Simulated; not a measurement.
## BiO: equation of state with HSE06

BiO:

```
CELL_PARAMETERS angstrom
1.99990 1.15464 3.12233
-1.99990 1.15464 3.12233
0.00000 -2.30928 3.12233
ATOMIC_POSITIONS crystal
Bi 0.00727 0.00727 0.00727
O 0.26773 0.26773 0.26773
```

The cell comes from a database or a generator and needn't be the stable form of this composition.

- Program: an electronic-structure code
- Task: equation of state
- Functional: HSE06
- Potentials or basis: built-in PAW
- Cutoff: 420 eV
- Density cutoff: 1680 eV
- k mesh: 6 × 6 × 6
- Occupations: fermi-dirac, width 0.05 eV
- Spin: no spin polarisation

```
Equilibrium volume                        : 20.96 Å³/atom
Bulk modulus at fixed shape and positions : 89 GPa
Pressure derivative of the bulk modulus   : 4.3
```

Energy against volume, from the lowest point:
```
volume (Å³/atom)  energy (meV/atom)
          20.332               4.97
          20.765               0.00
          21.197               0.26
          21.630               5.26
          22.063              14.39
          22.495              27.29
          22.928              43.60
```

All runs of the series together: 4.5 min on 2 threads of AMD EPYC 7R13 Processor (Zen 3), with other jobs on the host.

Caveat: the cell was scaled at fixed shape and fractional positions, which overstates the stiffness of a crystal with free parameters, most of all of layers and chains; the PAW data sets were made with another functional, which shifts forces and pressure a little.
